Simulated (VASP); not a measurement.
Runs of VASP 6.6.1 on TaSe2. The structure is trigonal, space group P-3m1 (No. 164). Conventional cell: a = 3.510 Å, b = 3.510 Å, c = 6.600 Å, α = 90.00°, β = 90.00°, γ = 120.00°. Around Ta (site symmetry -3m) lie 6 Se at 2.60 Å. Se (site symmetry 3m) is surrounded by 3 Ta at 2.60 Å. The cell is a database's computed one.

```tsv
task	level	potentials or basis	spin	cell	k mesh	cutoff (eV)	smearing	gap on the mesh (eV)	pressure (GPa)	relaxed volume (Å³/atom)	largest force (eV/Å)
single point	PBE	VASP PAW PBE potentials, release 64 (Ta_pv, Se)	off	as given	9 × 9 × 4	520	gaussian 0.011 eV	none	1.4	-	(c)
band structure	LDA	VASP PAW LDA potentials, release 64 (Ta_pv, Se)	SOC, no magnetisation	as given	7 × 7 × 3	520	fermi-dirac 0.05 eV	-	(a)	-	0.09
relaxation of cell and atoms	PBE	VASP PAW PBE potentials, release 64 (Ta_pv, Se)	off	relaxed	9 × 9 × 4	600	fermi-dirac 0.05 eV	none	0.0	24.19	-
relaxation of cell and atoms	PBEsol	VASP PAW PBE potentials, release 64 (Ta_pv, Se)	off	relaxed	9 × 9 × 4	600	fermi-dirac 0.05 eV	none	0.0	21.29	0.01
band structure	PBEsol	VASP PAW PBE potentials, release 64 (Ta_pv, Se)	off	as given	9 × 9 × 4	520	fermi-dirac 0.05 eV	-	-2.4	-	0.06
relaxation of cell and atoms	LDA	VASP PAW LDA potentials, release 64 (Ta_pv, Se)	off	relaxed	9 × 9 × 4	600	fermi-dirac 0.05 eV	none	0.0	20.45	0.01
band structure	LDA	VASP PAW LDA potentials, release 64 (Ta_pv, Se)	off	as given	9 × 9 × 4	520	fermi-dirac 0.05 eV	-	(b)	-	0.13
```

Estimate the missing entries.

(a) -4.5; (b) -4.6; (c) 0.34.

Caveats: this functional lacks dispersion, which binds the layers, so the pressure and a relaxed spacing across them are unreliable (some runs); the PAW data sets were made with another functional, which shifts forces and pressure a little (some runs); spin-orbit coupling is left out, which moves the levels of the heavy elements (some runs).

A k mesh can miss the band edges, and rows without SOC leave out spin-orbit coupling on Se, Ta.

A gap of «none» marks a metal or a gap under the smearing width.

Wall times with 3 atoms in the input: PBE single point, 37 s; LDA band structure, 57 s; PBEsol band structure, 65 s; LDA band structure with spin-orbit coupling, 2.6 min; LDA cell relaxation, 3.8 min; PBEsol cell relaxation, 3.9 min; PBE cell relaxation, 4.6 min. They ran on one MPI rank of Intel Xeon 6975P-C (Granite Rapids) or Intel Xeon Platinum 8488C (Sapphire Rapids). Launch command of the longest: `mpirun -np 1 vasp_std > vasp.out`. The times give a sense of scale, and aren't a controlled comparison. The hosts were shared with other jobs.
